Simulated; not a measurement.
LaSb, settings compared

The input file (plane waves):

```yaml
crystal:
  lattice:
    - [0.0, 3.259245, 3.259245]
    - [3.259245, 0.0, 3.259245]
    - [3.259245, 3.259245, 0.0]
  atoms:
    - { symbol: La, position: [0.0, 0.0, 0.0] }
    - { symbol: Sb, position: [0.5, 0.5, 0.5] }
  symmetry: { tolerance: 0.0003 }
kpoints:
  mp_grid: { grid: [5, 5, 5], shift: [0, 0, 0] }
magnetization:
  spin_polarized: false
scf:
  occupations: { method: fermi_dirac }
hamiltonian:
  pseudopotentials: { kind: paw }
  xc: pbe
basis:
  ecutwfc: 420
output:
  forces: true
  stress: true
  eigenvalues: true
```

The command:

```bash
dft run input.yaml --threads 1 --pin off --max-ram 2560MiB --backend cpu --events-out ev --progress --plain --runs-dir out
```

Origin of the cell: a database entry, scaled a little.

The smearing width isn't typed, so it takes its default of 0.1 eV.

Output of this run (shortened):

```
Pseudopotentials: kind: paw
Pseudopotential: La, paw, valence charge 11, recommended cutoff 420 eV (normal), La.paw
Pseudopotential: Sb, paw, valence charge 15, recommended cutoff 420 eV (normal), Sb.paw
Functional definition: PBE
  exchange = pbe_x(kappa = kappa, mu = beta*pi^2/3)
  correlation = pbe_c(beta = beta)
Crystal: 2 atoms, lattice volume = 69.244 Å³
Basis set: ecut = 420 eV, 1363 PW (Γ), exchange–correlation on 64×64×64 points (8 copies of the dense FFT grid, shifted against one another)
Bands: 17, of which v1, the nominal top of the filled ones, is band 13 counted from 1 (12 counted from 0)
Symmetry: 48 space group operations
Space group: Fm-3m (ITA 225), of the structure as read, at distance tolerance 1.2e-3 Å
k-points: 10 of 125
[… 4 lines left out …]
Initial density: superposition of atomic densities (neutral atoms: chi_scale 0, normalization atom), corrected by the library's trained network
Functional: x = pbe(κ = 0.804, μ = 0.219515), c = pbe(β = 0.066725)
SCF iter   1: F=—  HF=-12737.127998 eV  Δρ=1.30e-3  dr2=2.15e-3
SCF iter   2: F=—  HF=-12737.127054 eV  Δρ=9.65e-4  dr2=1.33e-3
SCF iter   3: F=—  HF=-12737.126684 eV  Δρ=3.80e-4  dr2=7.87e-5
SCF iter   4: F=—  HF=-12737.126765 eV  Δρ=1.93e-4  dr2=4.10e-5
SCF iter   5: F=—  HF=-12737.126750 eV  Δρ=6.90e-5  dr2=5.63e-6
SCF iter   6: F=—  HF=-12737.126748 eV  Δρ=2.22e-5  dr2=4.06e-7
SCF iter   7: F=-12737.126748 eV  HF=-12737.126748 eV  Δρ=8.23e-6  dr2=6.03e-8
SCF 1 converged in 7 iterations: F = -12737.126748 eV  dr2 = 6.03e-8
SCF converged after 7 iterations
Free energy (F): -12737.126748 eV
Harris-Foulkes:  -12737.126748 eV  (|F-HF|=6.06e-8)
Internal energy: -12737.109394 eV  (E = F + TS)
E sigma→0 (E₀):  -12737.118071 eV
Entropy (-TS):   -0.017354 eV (-8.677 meV/atom)
Fermi energy:    9.460765 eV
--- Per-component energies (eV) ---
  E_band       = -217.493106
  E_kinetic    = 398.967717
  E_local      = -2078.411060  (includes V_loc(G=0)·N_el)
  E_nonlocal   = 459.003206
  E_hartree    = 904.054323
  E_xc         = -277.774364
  E_vxc        = -243.867361  (∫ρ·V_xc dr)
  E_paw        = -9993.575850  (= ΣΔE_a)
  E_vpaw       = -561.282952  (= ΣTr[D̂ρ^β])
  E_aug_tail   = -0.000002  (compensation charges beyond the density's cutoff)
  E_ewald      = -2149.373365
  E_smearing   = -0.017354  (= −TS)
  Σ components = -12737.126748   (vs F -12737.126748, Δ=0.00e0)
--- Forces (eV/Å), atoms counted from 1 ---
  atom   1  La    -0.000000     0.000000    -0.000000
  atom   2  Sb     0.000000    -0.000000     0.000000
  max |Σ_I F_I| component: 0.0 eV/Å
--- Stress (GPa, compression-positive) ---
        0.764645       0.000000       0.000000
        0.000000       0.764645       0.000000
        0.000000      -0.000000       0.764645
  P = ⅓ Tr σ = 0.7646 GPa (7.646 kbar)
```

The same input was run again with these changes:

1. `hamiltonian.xc` pbe → rpbe
2. `basis.ecutwfc` 420 → "25.7 Ry"; `scf.occupations.method` fermi_dirac → cold; `scf.occupations.width` default → 0.1
3. `scf.mixing.algorithm` default → msr1; `scf.mixing.beta` default → 0.2; `kpoints.mp_grid.shift` [0, 0, 0] → [0.5, 0.5, 0.5]
4. `basis.ecutrho_ratio` default → 1; `scf.max_iter` default → 80

```csv
run,end,SCF iterations,P (GPa),max force component (eV/Å),moment (μB),ΔE(σ→0) (meV/atom)
base,converged,7,0.76,0.000,–,0
1,converged,6,2.23,0.000,–,–
2,converged,7,1.00,0.000,–,4.63
3,converged,6,0.80,0.000,–,-5.94
4,converged,8,1.17,0.000,–,-37.26
```

Energies are compared only where functional, datasets, charge and starting cell are the same.

Not properties of the system: run 2 (too coarse or loose: `basis.ecutwfc` = "25.7 Ry"), run 4 (a density cutoff below four times the waves').

Caveats of the base run: no spin-orbit coupling, though heavy elements are present; the k mesh is coarse if the cell is a metal.

Run 1: forces of this functional can be a tenth off on datasets made under PBE.
Run 2: the cutoff lies below the datasets' advice.
Run 3: the k mesh keeps only part of the crystal's symmetry.
Run 4: the cutoff lies below the datasets' advice.

The base run took 1.3 s on 1 thread of Arm Neoverse V1, with other jobs on the host, peak memory 0.31 GiB, from the program's own first density.
